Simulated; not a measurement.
**Elastic constants of Pb (Fm-3m), step by step**

```
CELL_PARAMETERS angstrom
0.00000 2.49759 2.49759
2.49759 0.00000 2.49759
2.49759 2.49759 0.00000
ATOMIC_POSITIONS crystal
Pb 0.00000 0.00000 0.00000
```

Unless marked otherwise, the numbers come from r²SCAN, all-electron LAPW, scalar-relativistic. k mesh 20×20×20, strains of ±0.008, Fermi-Dirac smearing of 0.100 eV, basis error target 1 meV/atom. The cell was relaxed by PAW under this functional.

The cell is cubic and carries a residual pressure of 0.01 GPa at this level. Each strain component that symmetry leaves independent is applied at ±0.008, the ions relax wherever a strain frees them, and the stress (tension positive, GPa) is read. Shears are engineering strains, γ = 2ε.

```
strain    size      σxx      σyy      σzz      σyz     σxz     σxy
    xx  -0.008  -0.4126  -0.3459  -0.3459   0.0000  0.0000  0.0000
    xx  +0.008   0.3803   0.3134   0.3134   0.0000  0.0000  0.0000
    yz  -0.008  -0.0063  -0.0119  -0.0119  -0.1376  0.0000  0.0000
    yz  +0.008  -0.0063  -0.0119  -0.0119   0.1376  0.0000  0.0000
```

A central difference gives one constant, for example C11 ≈ (0.3803 − (-0.4126))/(0.016) = 49.6 GPa; the program then imposes the crystal's symmetry on the whole matrix.

What are the independent elastic constants?

C11 = 49.6, C12 = 41.2, C44 = 17.2 GPa.

Do they meet the Born conditions?

C11 − C12 = 8.4, C11 + 2C12 = 132.0 and C44 = 17.2 GPa must all be positive, so the crystal is elastically stable; that says nothing yet of its phonons.

What moduli does a random aggregate of grains have?

B = (C11 + 2C12)/3 = 44.0 GPa. G_V = (C11 − C12 + 3C44)/5 = 12.0 and G_R = 5(C11 − C12)C44/(4C44 + 3(C11 − C12)) = 7.7, so G_H = 9.8 GPa. Then E = 9BG/(3B + G) = 27.4 GPa, ν = (3B − 2G)/(6B + 2G) = 0.396 and B/G = 4.48, on the ductile side of Pugh's 1.75 (a rule of thumb).

With the density of 11.042 g/cm³, how fast does sound travel, and what Debye temperature follows?

| direction | slow (m/s) | middle (m/s) | fast (m/s) |
| --- | --- | --- | --- |
| [100] | 1248 | 1248 | 2118 |
| [110] | 615 | 1248 | 2381 |
| [111] | 878 | 878 | 2462 |

The mean of v⁻³ over directions and branches gives v_m = 1041 m/s and θ_D = (ħ/k_B) v_m (6π²n)^(1/3) = 98 K, n being atoms per volume. Young's modulus spans 12 to 46 GPa over directions, and the universal anisotropy index is 2.83.

How far do the constants move if PAW replaces LAPW in the same cell?

```json
{"constant": "C11", "LAPW (GPa)": "49.6", "PAW (GPa)": "49.5", "difference": "-0.1"}
{"constant": "C12", "LAPW (GPa)": "41.2", "PAW (GPa)": "41.2", "difference": "0.0"}
{"constant": "C44", "LAPW (GPa)": "17.2", "PAW (GPa)": "17.2", "difference": "0.0"}
```

How far do the constants move if all-electron PAW (datasets made for the crystal) replaces LAPW in the same cell?

```json
{"constant": "C11", "LAPW (GPa)": "49.6", "all-electron PAW (datasets made for the crystal) (GPa)": "49.5", "difference": "-0.1"}
{"constant": "C12", "LAPW (GPa)": "41.2", "all-electron PAW (datasets made for the crystal) (GPa)": "41.2", "difference": "0.0"}
{"constant": "C44", "LAPW (GPa)": "17.2", "all-electron PAW (datasets made for the crystal) (GPa)": "17.2", "difference": "0.0"}
```

What happens at 2 GPa (cell relaxed there)?

The volume falls to 0.9600 of its value, and C11 = 59.7, C12 = 50.2, C44 = 19.9 GPa (slopes of the stress), in this structure whether or not another phase takes over.

Keep in mind: responses of metals move with mesh and smearing; no spin-orbit coupling on heavy atoms; the frozen-core PAW files of the compared runs were fitted under PBE, their cores solved anew for this functional.

Cost: 4 timed runs behind this (r2SCAN elastic-constant) needed 92 s to 4.2 min of wall time each, on one thread of Intel Xeon 6975P-C (Granite Rapids). Launch command: `dft run input.yaml --threads 1 --pin off --max-ram 2560MiB --backend cpu --events-out ev --progress --plain --runs-dir out`. The hosts were shared, so the times are rough. The program was a development build.
